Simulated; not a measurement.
A first try at a band structure of ZrPt, space group Pm-3m, using the program, Python API.

`zrpt.py`:
```python
'''Band structure of ZrPt.'''

from pathlib import Path

import dft as az
import matplotlib.pyplot as plt
import numpy as np

crystal = (
    az.Lattice.of((3.31, 0.0, 0.0), (0.0, 3.31, 0.0), (0.0, 0.0, 3.31))
    .atom('Zr', (0.5, 0.5, 0.5))
    .atom('Pt', (0.0, 0.0, 0.0))
)

# the path, as fractions of this cell reciprocal vectors
path = [
    ('G', (0.0, 0.0, 0.0)),
    ('X', (0.0, 0.5, 0.0)),
    ('M', (0.5, 0.5, 0.0)),
    ('G', (0.0, 0.0, 0.0)),
    ('R', (0.5, 0.5, 0.5)),
]
setup = (
    crystal.calculation()
    .functional('pbe')
    .basis(420)
    .occupations('fermi_dirac', width=150 * az.meV)
    .kpoints(6)
    .spin('collinear', total=6, lock='hard')
    .scf(max_iterations=60)
    .band_structure([point for _, point in path], intervals=10)
    .density()
    .potential()
    .electron_localization_function()
    .output_files(volumetric_format='npy')
)
session = setup.session()
planned = session.plan(threads=1)
outcome = planned.execute()
summary = outcome.report

n_atoms = len(summary['lattice']['sites'])
print('F =', round(summary['free_energy_ev'], 4), 'eV for', n_atoms, 'atoms')
print('E(sigma -> 0) =', round(summary['energy_sigma0_ev'], 4), 'eV, TS =', round(summary['entropy_ts_ev'], 5), 'eV')
print('closed by', summary['closed_by'], 'after', summary['n_iterations'], 'iterations')

folder = Path(outcome.write_results('fields'))
for name in sorted(p.name for p in folder.glob('*.npy')):
    field = np.load(folder / name)
    print(f'{name:16s} {str(field.shape):16s} min {field.min():10.4f}  mean {field.mean():10.4f}  max {field.max():10.4f}')

print('energy terms (eV)')
for term, value in summary['components'].items():
    if abs(value) > 1e-9:
        print(f'  {term:26s} {value:16.5f}')

bands = outcome.band_structure()
fermi = bands.fermi_energy_ev
reciprocal = 2 * np.pi * np.linalg.inv(outcome.lattice.cell_ang).T
steps = np.linalg.norm(np.diff(bands.kpoints_frac @ reciprocal, axis=0), axis=1)
distance = np.concatenate([[0], np.cumsum(steps)])
fig, ax = plt.subplots(figsize=(5, 4))
for channel, colour in zip(bands.channels, ('C0', 'C3')):
    ax.plot(distance, channel.eigenvalues_ev - fermi, colour, lw=1)
ax.set_xticks(distance[::10], [label for label, _ in path])
ax.set(ylim=(-4, 4), ylabel='E - E_F (eV)', xlim=(0, distance[-1]))
ax.grid(axis='x')
fig.savefig('bands.png', dpi=100)
first = bands.channels[0].eigenvalues_ev - fermi
near = np.argsort(np.abs(first.mean(axis=0)))[:4]
for band in sorted(near):
    print(f'band {band + 1}: {first[:, band].min():.3f} to {first[:, band].max():.3f} eV')
```

```console
$ python zrpt.py
DeckWarning: where an SCF of this run starts from atoms to list the orders of its open shells, Zr (site 0, from 0) starts with 2.00 μB on its 4d shell, in the place of the 3.00 μB that the deck gives [...]
DeckWarning: where an SCF of this run starts from atoms to list the orders of its open shells, Pt (site 1, from 0) starts with 1.00 μB on its 5d shell and 1.00 μB on its 6s shell, in the place of the [...]
F = -16698.3849 eV for 2 atoms
E(sigma -> 0) = -16698.2748 eV, TS = 0.22026 eV
closed by deck_thresholds after 10 iterations
elf.npy          (24, 24, 24)     min     0.0316  mean     0.3408  max     0.7952
elf_dn.npy       (24, 24, 24)     min     0.0162  mean     0.2536  max     0.8580
elf_up.npy       (24, 24, 24)     min     0.0320  mean     0.3692  max     0.7537
rho.npy          (24, 24, 24)     min     0.1680  mean     0.8273  max    12.0795
rho_spin.npy     (24, 24, 24)     min     0.0588  mean     0.1655  max     0.8946
v_es.npy         (24, 24, 24)     min   -74.1144  mean     8.2286  max    20.3645
v_tot_dn.npy     (24, 24, 24)     min  -105.7860  mean    -3.0186  max    16.5970
v_tot_up.npy     (24, 24, 24)     min  -106.2686  mean    -5.1880  max    10.2846
energy terms (eV)
  e_band                           -251.59568
  e_kinetic                         985.17377
  e_local                         -2326.39076
  e_nonlocal                        283.80612
  e_hartree                         837.96853
  e_xc                             -426.77059
  e_vxc                            -498.38234
  e_paw                          -12410.07807
  e_vpaw                           -371.74148
  e_augmentation_tail                 0.00022
  e_ewald                         -3641.87385
  e_smearing                         -0.22026
band 15: -3.176 to 0.923 eV
band 16: -2.667 to 0.946 eV
band 17: 0.718 to 5.011 eV
band 18: 1.045 to 6.035 eV
```
(Warnings from the package without file and line, shortened.)

No error stopped it. What is wrong with the input all the same?

The fault: an unphysical total moment is held. The cap on steps that the faulty run carried goes too. Mended:

```diff
--- before
+++ after
@@ -28,4 +28,2 @@
     .kpoints(6)
-    .spin('collinear', total=6, lock='hard')
-    .scf(max_iterations=60)
     .band_structure([point for _, point in path], intervals=10)
```

After the fix:

```console
$ python zrpt.py
F = -16708.734 eV for 2 atoms
E(sigma -> 0) = -16708.6503 eV, TS = 0.16743 eV
closed by deck_thresholds after 6 iterations
elf.npy          (24, 24, 24)     min     0.0320  mean     0.3319  max     0.8104
rho.npy          (24, 24, 24)     min     0.1471  mean     0.8273  max    12.1145
v_es.npy         (24, 24, 24)     min   -71.8586  mean     8.2286  max    21.5948
v_tot.npy        (24, 24, 24)     min  -103.8170  mean    -4.3022  max    11.7600
energy terms (eV)
  e_band                           -252.33443
  e_kinetic                         974.34195
  e_local                         -2332.50468
  e_nonlocal                        278.05350
  e_hartree                         847.32269
  e_xc                             -425.68521
  e_vxc                            -496.68953
  e_paw                          -12408.22121
  e_vpaw                           -370.18061
  e_augmentation_tail                 0.00022
  e_ewald                         -3641.87385
  e_smearing                         -0.16743
band 15: -1.859 to 0.847 eV
band 16: -1.859 to 1.060 eV
band 17: 0.528 to 4.002 eV
band 18: 0.528 to 4.555 eV
```

Notes:
- Absolute energies stand on the zero of these potentials, so only differences at equal settings mean something. A total without «per atom» is that of the cell as typed.
- No spin polarisation was allowed.
- The energy terms are those on the plane-wave grid, with the one-centre PAW part apart; e_band, e_vxc and e_vpaw aren't summands of the total.
- The computed bands are complete only to about 4.4 eV above the Fermi level.
- For a metal this k-point mesh is coarse: on a finer one energies can move by several to tens of meV an atom and pressures by half a GPa or more, differences at one mesh by less.
- Densities and potentials on the grid are those of the valence electrons, and inside the cores they hang on the potentials used.
- The starting cell is as deposited in a crystallographic database; the results hold for this polymorph, which needn't be the stable one.
- Levels are Kohn-Sham eigenvalues on this mesh, without spin-orbit coupling.

(Lines on the test bed's own set-up are left out of the output.)

Timing: 4 timed runs behind this (inputs of 2 atoms) needed 0.77 to 2.9 s of wall time each, on one thread (processor not recorded). The program was a development build.
